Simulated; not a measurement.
Crystal: YbC2.

```xyz
3
Lattice="-1.9079 1.9079 3.2138 1.9079 -1.9079 3.2138 1.9079 1.9079 -3.2138" Properties=species:S:1:pos:R:3 pbc="T T T"
Yb    0.0000    0.0000    0.0000
C     0.0000    0.0000    2.5834
C     0.0000    0.0000    3.8442
```

The cell comes from a database or a generator and needn't be the stable form of this composition.

| Item | Value |
| --- | --- |
| Program | unnamed code |
| Task | relaxation of cell and atoms |
| Functional | PBE |
| Dispersion | D3(BJ)-ATM |
| Potentials or basis | built-in PAW |
| Cutoff | 420 eV (not typed: the program's choice for these potentials) |
| k mesh | 10 × 10 × 10 |
| Occupations | fermi-dirac, width 0.05 eV |
| Spin | collinear spin, ferromagnetic start |
| Starting moments | [1.0, 0.0, 0.0] μB |

At the start: volume 15.60 Å³/atom.

Q: Where does the relaxation end?

A: It ends after 8 steps and the volume is 13.74 Å³/atom (-11.9 %); space group I4/mmm (No. 139, to 0.05 Å); moment 0.12 μB per cell.

Step by step:
```
step  energy change (eV)  largest force (eV/Å)  volume (Å³)
   1              0.0000                1.5116        46.79
   2             -0.1651                0.5537        41.52
   3             -0.1719                0.1770        41.27
   4             -0.1725                0.0234        41.35
   5             -0.1725                0.0003        41.33
   6             -0.1678                0.0050        41.33
   7             -0.1681                0.0047        41.21
   8             -0.1679                0.0049        41.21
```

Final structure:
```
Yb C
1.0
    -1.82923    1.82923    3.07886
     1.82923   -1.82923    3.07886
     1.82923    1.82923   -3.07886
Yb C
1 2
Direct
  0.00000 0.00000 0.00000
  0.39600 0.39600 0.00000
  0.60400 0.60400 0.00000
```

Caveat: the plane-wave basis is chosen anew once the cell has moved, so the energies of steps on either side of that aren't comparable; without U or exact exchange the f levels are misplaced, which can close gaps and shift moments and volumes; pairwise dispersion overbinds metals, which lowers pressure and volume; the starting moments weren't kept.

Time and hardware: the run behind this (3 atoms in its input) took 80 s of wall time on 2 threads of Arm Neoverse V1, with a peak memory of 0.46 GiB. Launch command: `dft run input.yaml --threads 2 --pin off --max-ram 5632MiB --backend cpu --events-out ev --progress --plain --runs-dir out`. The host was shared, so the time is rough. The program was a development build.
